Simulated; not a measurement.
CrB2: the effect of functional

The system is CrB2.

```
Cr B
1.0
     2.97000    0.00000    0.00000
    -1.48500    2.57210    0.00000
     0.00000    0.00000    3.07000
Cr B
1 2
Direct
  0.00000 0.00000 0.00000
  0.66667 0.33333 0.50000
  0.33333 0.66667 0.50000
```

Alike in all runs:

* Program: an electronic-structure code
* Potentials or basis: built-in PAW
* k mesh: 6 × 6 × 5
* Occupations: fermi-dirac, width 0.05 eV
* Spin: collinear spin, ferromagnetic start
* Starting moments: [3.0, 0.0, 0.0] μB

| functional | cutoff | pressure (GPa) | moment (μB) |
| --- | --- | --- | --- |
| LDA | 420 eV (not typed: the program's choice for these potentials) | -18.0 | 1.23 |
| PBEsol | 420 eV (not typed: the program's choice for these potentials) | ? | ? |
| r2SCAN | 500 eV (not typed: the program's choice for these potentials) | -0.9 | 1.87 |
| HSE06 | 420 eV (not typed: the program's choice for these potentials) | 3.5 | 2.30 |
| PBE0 | 420 eV (not typed: the program's choice for these potentials) | 3.1 | 2.30 |
| r2SCAN0 | 500 eV (not typed: the program's choice for these potentials) | 3.1 | 2.31 |

Problem. What does the run with functional PBEsol give?

Solution. Pressure -10.7 GPa; moment 1.29 μB.

Caveats: all runs use coarse meshes; a cell with one magnetic atom can't hold antiferromagnetic order, which such compounds often take; the PAW data sets come from PBE, with cores solved anew for the run's functional, which leaves a small shift of forces and pressure; the magnetic or orbital state may not be the lowest (some runs); the thresholds are loose for stress (some runs).

Runs at the PBE level aren't shown here.

Wall time of the runs with 3 atoms in the input: PBEsol band structure, 2.2 s; LDA band structure, 2.6 s; r2SCAN band structure, 4.7 s; r2SCAN0 single point, 42 s; PBE0 single point, 44 s; HSE06 band structure, 3.2 min. They ran on 2 threads of Arm Neoverse V2. Launch command: `dft run input.yaml --threads 2 --pin off --max-ram 5632MiB --backend cpu --events-out ev --progress --plain --runs-dir out`. This isn't a like-for-like benchmark. The hosts were shared, so the times are rough. The program was a development build.
